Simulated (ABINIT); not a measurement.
Crystal: SnS2 (Berndtite-2T).

```xyz
3
Lattice="3.6390 0.0000 0.0000 -1.8195 3.1515 0.0000 0.0000 0.0000 5.8680" Properties=species:S:1:pos:R:3 pbc="T T T"
Sn    0.0000    0.0000    0.0000
S     1.8195    1.0505    4.4010
S     0.0000    2.1010    1.4670
```

Base run:

| Quantity | Value |
| --- | --- |
| Program | ABINIT 10.8.3 (patched build) |
| Functional | rPW86PBE |
| Potentials or basis | JTH PAW PBE v2.0 |
| Cutoff | 544 eV |
| k mesh | 8 × 8 × 5 |
| Occupations | fermi-dirac, width 0.05 eV |
| Spin | no spin polarisation |

Its results: band gap on the k mesh 1.45 eV, indirect (least direct gap 1.88 eV); largest force 0.544 eV/Å.

**Question.** After a change of settings the same cell gave: band gap on the k mesh 1.38 eV, indirect (least direct gap 1.87 eV); largest force 0.040 eV/Å. Which change was it?
A. functional from rPW86PBE to OLYP
B. functional from rPW86PBE to SOGGA
C. functional from rPW86PBE to LDA-VWN; potentials or basis from JTH PAW PBE v2.0 to JTH PAW LDA v2.0 sp; valence electrons from 26 to 16
D. functional from rPW86PBE to LDA-Teter; potentials or basis from JTH PAW PBE v2.0 to JTH PAW LDA v2.0 sp; valence electrons from 26 to 16

**Answer.** B.

Caveats: the PAW data sets were made with another functional, which shifts forces and pressure a little; spin-orbit coupling is left out, which moves the levels of the heavy elements; an odd mesh through Γ misses points on the zone boundary, where band edges often lie.

Timing: 15 timed runs behind this (inputs of 3 atoms) took 18 s to 2 min of wall time each (median 63 s), on one thread of AMD EPYC 9R14 (Zen 4) or Arm Neoverse V1. Of these: PBE single point (3 runs), 18 to 84 s each; PBE band structure, 47 s; LDA-VWN band structure (2 runs), 47 to 63 s each; SOGGA band structure, 74 s; rPW86PBE band structure, 1.9 min; OLYP band structure, 2 min. Each time covers all that its run computed. The hosts were shared, so the times are rough.
